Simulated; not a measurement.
**NiTe: levels along high-symmetry lines**

```
Ni Te
1.0
     3.95700    0.00000    0.00000
    -1.97850    3.42686    0.00000
     0.00000    0.00000    5.35400
Ni Te
2 2
Cartesian
  0.0000 0.0000 0.0000
  0.0000 0.0000 2.6770
  0.0000 2.2846 1.3385
  1.9785 1.1423 4.0155
```

Atoms are numbered in the order listed.

The cell is COD entry 9008906, as deposited and not checked against the literature; nothing was relaxed.

No spin–orbit coupling, which matters for the heavy atoms here.

The calculation used DFT, PBE, all-electron LAPW, scalar-relativistic.

Numerical set-up: a Γ-centred 12×12×8 k mesh, Fermi–Dirac smearing of 0.08 eV, basis error target 1 meV/atom, spin-polarised from start moments Ni1 1.5, Ni2 1.5 μB (the moments died away, and the run ended non-magnetic).

Points in fractions of the reciprocal vectors of this cell: Γ (0, 0, 0), M (0.5, 0, 0), K (0.333, 0.333, 0), A (0, 0, 0.5), L (0.5, 0, 0.5), H (0.333, 0.333, 0.5). The path joins them by straight lines in the order Γ–M–K–Γ–A–L–H–A–L; legs that retrace an earlier one aren't tabulated. Energies are in eV from the Fermi level.

(1) Is there a gap?

(2) List the levels between -14 and 6.5 eV at the symmetry points.

Answers

(1) none: bands cross the Fermi level, a metal.

(2) 
Γ: -11.17, -7.02, -4.34 (×2), -2.95, -2.41 (×2), -2.08 (×2), -1.33 (×2), -1.00 (×2), -0.28, 1.28, 1.38 (×2), 2.22, 3.63, 5.21 (×2)
M: -12.43, -11.76, -6.86, -4.51, -4.39, -4.10, -3.92, -3.89, -3.03, -2.02, -1.93, -1.77, -1.57, -1.41, -1.32, -0.92, 0.44, 2.11, 2.97, 4.03, 4.42, 4.53
K: -11.91 (×2), -7.18, -5.06 (×2), -3.99 (×2), -3.37, -2.48, -1.90 (×2), -1.65, -1.37 (×2), -1.01 (×2), -0.30 (×2), 2.00, 5.99
A: -13.20 (×2), -3.61 (×2), -3.54 (×4), -2.00 (×4), -1.29 (×2), 0.77 (×4), 4.10 (×2), 5.08 (×4)
L: -11.99 (×2), -7.00 (×2), -3.84 (×2), -3.28 (×2), -1.98 (×2), -1.78 (×2), -1.74 (×2), -0.48 (×2), 0.43 (×2), 3.44 (×2), 5.97 (×2)
H: -11.81 (×2), -6.21 (×2), -5.84 (×2), -3.12 (×2), -1.94 (×2), -1.89 (×2), -1.46 (×2), -1.35 (×2), 2.08 (×2), 5.47 (×2), 5.90 (×2)

The run behind this (4 atoms in its input) took 2.7 min of wall time on one thread (processor not recorded). The program was a development build.
